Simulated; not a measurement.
# SrCu$_{2}$As$_{2}$: computed properties

These are results of an electronic-structure code, DFT PBE, scalar-relativistic, plane waves, PAW, not measurements.

Settings: cutoff 420 eV, Γ-centred mesh 12×12×12 on the computed 5-atom cell, Gaussian smearing of 0.10 eV; no spin polarisation.

The structure is relaxed at this level of theory with its symmetry kept. Whether it is the stable form of this composition wasn't checked.

Space group I4/mmm (No. 139). a = 4.205 Å, b = 4.205 Å, c = 10.995 Å, α = 90.00°, β = 90.00°, γ = 90.00°
| atom | site | symmetry | x | y | z |
| --- | --- | --- | --- | --- | --- |
| Sr | 2a | 4/mmm | 0.0000 | 0.0000 | 0.0000 |
| Cu | 4d | -4m2 | 0.5000 | 0.0000 | 0.2500 |
| As | 4e | 4mm | 0.5000 | 0.5000 | 0.1292 |

**Question.** Formation energy from the elements' standard states (uncorrected)?

**Answer.** -0.514 eV/atom.

**Question.** Density of states at the Fermi level?

**Answer.** 2.06 states/eV per cell.

**Question.** Löwdin character within 0.5 eV of the Fermi level?

**Answer.** As 4p 62 %, Cu 3d 16 %, unprojected 14 %.

**Question.** Bader charges (e)?

**Answer.** Sr (1 in the cell) 1.37, Cu (2 in the cell) 0.07, As (2 in the cell) -0.76.

Time and hardware: 4 timed runs behind this took 2.9 s to 1.8 min of wall time each, on 1 to 2 threads of Arm Neoverse V2 (where recorded). Of these: PBE single point, 1.8 min on 2 threads. Some hosts were shared with other jobs. The program was a development build.
